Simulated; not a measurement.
# AlBW (Cmcm): settings compared, part 2 of 2

## Step 3: Relaxation of cell and atoms, RPBE

input.yaml reads:

```yaml
crystal:
  lattice:
    - [1.60298037, -6.95869978, 0.0]
    - [1.60298037, 6.95869978, 0.0]
    - [0.0, 0.0, 3.10444525]
  atoms:
    - { symbol: W, position: [0.90958175, 0.09041825, 0.25] }
    - { symbol: W, position: [0.09041825, 0.90958175, 0.75] }
    - { symbol: Al, position: [0.30013847, 0.69986153, 0.75] }
    - { symbol: Al, position: [0.69986153, 0.30013847, 0.25] }
    - { symbol: B, position: [0.46548471, 0.53451529, 0.75] }
    - { symbol: B, position: [0.53451529, 0.46548471, 0.25] }
hamiltonian:
  xc: rpbe
  pseudopotentials: { kind: paw }
kpoints:
  mp_grid: { grid: [9, 9, 9] }
scf:
  occupations: { method: fermi_dirac, width: 0.05 }
output:
  forces: true
  stress: true
  eigenvalues: true
relax:
  f_tol: 0.01
  max_steps: 40
  cell: { stress_tol: 0.05 }
```

Potentials or basis: built-in PAW.

Started as:

```sh
$ dft run input.yaml --threads 2 --pin off --max-ram 5632MiB --backend cpu --events-out ev --progress --plain --runs-dir out
```

The program printed:

```text
Warning: RAYON_NUM_THREADS=2 ignored (pool sized by the plan → 2); use --threads N
basis.fft_grid_basis auto: the FFT boxes are laid along the combinations [[1, 1, 0], [0, 1, 0], [0, 0, 1]] of the cell's own vectors, 3.206, 7.141 and 3.104 Å long. The dense box has 24×48×24 points. Along the cell's own vectors, as sized, it would have 48×48×24, 2.00 times as many. Of the 8 symmetry operations that the crystal satisfies within crystal.symmetry.tolerance (time reversal apart; of a slab, those that keep its plane) the dense box along the cell's own vectors carries 8, and the one as laid loses 4 of those. basis.fft_grid_basis: typed keeps the cell's own vectors: state it where this run's energies or levels are differenced outside the engine with another run's, or held beside a run that keeps those vectors.
Engine: dft, aarch64-unknown-linux-gnu
Pseudopotentials: kind: paw
Pseudopotential: W, paw, valence charge 14, recommended cutoff 420 eV (normal), W.paw
Pseudopotential: Al, paw, valence charge 3, recommended cutoff 420 eV (normal), Al.paw
Pseudopotential: B, paw, valence charge 3, recommended cutoff 420 eV (normal), B.paw
Functional definition: RPBE
  parameter kappa = 0.804
  parameter beta = 0.06672455060314922
  exchange = rpbe_x(kappa = kappa, mu = beta*pi^2/3)
  correlation = pbe_c(beta = beta)
Crystal: 6 atoms, lattice volume = 69.258 Å³
Basis set: ecut = 420 eV, 1361 PW (Γ), FFT grids on a1+a2, a2, a3, exchange–correlation on 48×96×48 points (8 copies of the dense FFT grid, shifted against one another)
[... 130 lines left out ...]
        0.000000       0.000000       0.025341
  P = ⅓ Tr σ = 0.0239 GPa (0.239 kbar)
--- Band table (eV; the first three rows and the last of 125) ---
  k-point 0: bands = ["-57.9110", "-57.8899", "-22.3182", "-22.2150", "-22.1634", "-22.1284", "-22.0398", "-22.0055", "2.7303", "6.4687", "6.7042", "11.7257", "11.8433", "11.9111", "12.0031", "12.4582", "13.3838", "15.7807", "16.5081", "16.7702", "17.4152", "17.5148", "18.3996", "18.6826", "19.5715", "19.9031"]
  k-point 1: bands = ["-57.9092", "-57.8893", "-22.3119", "-22.2102", "-22.1663", "-22.1616", "-22.0680", "-22.0026", "2.9179", "6.7050", "6.8448", "10.6844", "11.8439", "11.8674", "12.5562", "12.9026", "13.4194", "15.3018", "16.0914", "16.5358", "16.6740", "17.1287", "18.8074", "19.3814", "19.5157", "20.1729"]
  k-point 2: bands = ["-57.9042", "-57.8880", "-22.3067", "-22.2512", "-22.1974", "-22.1578", "-22.1257", "-22.0081", "3.4563", "7.2644", "7.3685", "9.3058", "11.9125", "12.1019", "12.6766", "12.6983", "13.7066", "14.1662", "15.7963", "16.0133", "16.5156", "16.5803", "18.7223", "19.2619", "19.4556", "19.5375"]
  k-point 124: bands = ["-57.8921", "-57.8884", "-22.3915", "-22.3880", "-22.1664", "-22.1574", "-22.1089", "-22.0663", "5.3865", "6.5069", "8.3352", "9.5621", "11.0064", "11.9156", "12.1052", "12.4790", "12.5088", "12.8544", "15.9086", "16.1660", "16.4164", "17.1164", "18.2807", "18.5868", "19.3702", "19.6955"]
--- Relaxed structure (5 steps of the walk, 5 accepted, 1 SCFs on fresh bases) ---
  F+E_penalty+E_count = -22191.74331758 eV   max|allowed force component| = 9.219e-4 eV/Å   (the final SCF, on the basis selected at the relaxed cell)
  cell:  # Å, volume = 71.3512 Å³
    - [1.6187352231964762, -7.036652809212059, 0.0]
    - [1.6187352231964762, 7.036652809212059, 0.0]
    - [0.0, 0.0, 3.132056754049721]
  atoms:
    - { symbol: W, position: [0.9099157147491086, 0.0900842852508914, 0.25000000000000006] }
    - { symbol: W, position: [0.0900842852508914, 0.9099157147491086, 0.7500000000000001] }
    - { symbol: Al, position: [0.30024523877922293, 0.6997547612207771, 0.7500000000000001] }
    - { symbol: Al, position: [0.6997547612207771, 0.30024523877922293, 0.25000000000000006] }
    - { symbol: B, position: [0.46591307285259925, 0.5340869271474007, 0.7500000000000001] }
    - { symbol: B, position: [0.5340869271474007, 0.46591307285259925, 0.25000000000000006] }
```

Wall time 40 s (2 threads of Arm Neoverse V1, shared host); peak memory 0.49 GiB.

What came out:

```yaml
Free_energy: -22191.7433 eV
Relaxed_volume: 11.89 Å³/atom
Relaxed_cell: a = 7.220 Å, b = 7.220 Å, c = 3.132 Å, α = 90.00°, β = 90.00°, γ = 154.09°
Space_group_after_relaxing_to_0.05_Å: Cmcm (No. 63)
Energy_gained_by_relaxing: 7.7 meV/atom
Ionic_steps: 6
Pressure_after_relaxing: 0.0 GPa
Band_gap_on_the_k_mesh: none (metal or under the smearing width)
```

Step by step:
| step | energy change (eV) | largest force (eV/Å) | volume (Å³) |
| --- | --- | --- | --- |
| 1 | 0.0000 | 0.1245 | 69.26 |
| 2 | -0.0373 | 0.0795 | 72.12 |
| 3 | -0.0441 | 0.0410 | 71.39 |
| 4 | -0.0442 | 0.0162 | 71.34 |
| 5 | -0.0442 | 0.0003 | 71.35 |
| 6 | -0.0460 | 0.0009 | 71.35 |

Final structure:
```
CELL_PARAMETERS angstrom
1.61874 -7.03665 0.00000
1.61874 7.03665 0.00000
0.00000 0.00000 3.13206
ATOMIC_POSITIONS crystal
W 0.90992 0.09008 0.25000
W 0.09008 0.90992 0.75000
Al 0.30025 0.69975 0.75000
Al 0.69975 0.30025 0.25000
B 0.46591 0.53409 0.75000
B 0.53409 0.46591 0.25000
```

Caveat: the plane-wave basis is chosen anew once the cell has moved, so the energies of steps on either side of that aren't comparable; the PAW data sets come from PBE, with cores solved anew for the run's functional, which leaves a small shift of forces and pressure. Spin-orbit coupling is left out, which matters for the levels of W.

## Step 4: Relaxation of cell and atoms, revPBE

Edit input.yaml of step 3 so:

```diff
@@ -13,3 +13,3 @@
 hamiltonian:
-  xc: rpbe
+  xc: revpbe
   pseudopotentials: { kind: paw }
```

Started as:

```sh
$ dft run input.yaml --threads 2 --pin off --max-ram 5632MiB --backend cpu --events-out ev --progress --plain --runs-dir out
```

Run time: 39 s. Hardware: 2 threads of Arm Neoverse V1, shared host; peak memory 0.49 GiB.

Results (log left out):

```
Free energy                            : -22182.1930 eV
Relaxed volume                         : 11.85 Å³/atom
Relaxed cell                           : a = 7.212 Å, b = 7.212 Å, c = 3.129 Å, α = 90.00°, β = 90.00°, γ = 154.09°
Space group after relaxing (to 0.05 Å) : Cmcm (No. 63)
Energy gained by relaxing              : 6.0 meV/atom
Ionic steps                            : 6
Pressure after relaxing                : 0.0 GPa
Band gap on the k mesh                 : none (metal or under the smearing width)
```

Step by step:
| step | energy change (eV) | largest force (eV/Å) | volume (Å³) |
| --- | --- | --- | --- |
| 1 | 0.0000 | 0.1138 | 69.26 |
| 2 | -0.0287 | 0.0740 | 71.78 |
| 3 | -0.0341 | 0.0374 | 71.13 |
| 4 | -0.0342 | 0.0142 | 71.08 |
| 5 | -0.0342 | 0.0005 | 71.10 |
| 6 | -0.0357 | 0.0010 | 71.10 |

Final structure:
```
W Al B
1.0
     1.61669   -7.02826    0.00000
     1.61669    7.02826    0.00000
     0.00000    0.00000    3.12862
W Al B
2 2 2
Direct
  0.90989 0.09011 0.25000
  0.09011 0.90989 0.75000
  0.30024 0.69976 0.75000
  0.69976 0.30024 0.25000
  0.46591 0.53409 0.75000
  0.53409 0.46591 0.25000
```

Levels at points of the mesh, in eV from the Fermi level:
| k point | band 17 | band 18 | band 19 | band 20 | band 21 | band 22 | band 23 | band 24 |
| --- | --- | --- | --- | --- | --- | --- | --- | --- |
| (0.00, 0.00, 0.00) | -3.04 | -0.64 | 0.08 | 0.35 | 1.00 | 1.09 | 1.99 | 2.27 |

Caveat: the plane-wave basis is chosen anew once the cell has moved, so the energies of steps on either side of that aren't comparable; the PAW data sets come from PBE, with cores solved anew for the run's functional, which leaves a small shift of forces and pressure. Spin-orbit coupling is left out, which matters for the levels of W.

## Step 5: Overview

```tsv
level	gap on the mesh (eV)	pressure (GPa)	relaxed volume (Å³/atom)
PBEsol	none	0.0	11.48
RPBE	none	0.0	11.89
revPBE	none	0.0	11.85
```

Alike in all rows: task relaxation of cell and atoms; potentials or basis built-in PAW; no spin polarisation; cell relaxed; k mesh 9 × 9 × 9; cutoff (eV) 420; smearing fermi-dirac 0.05 eV.

Caveats: the plane-wave basis is chosen anew once the cell has moved, so the energies of steps on either side of that aren't comparable; the PAW data sets come from PBE, with cores solved anew for the run's functional, which leaves a small shift of forces and pressure.

Absolute energies hang on the potentials; compare differences alone.
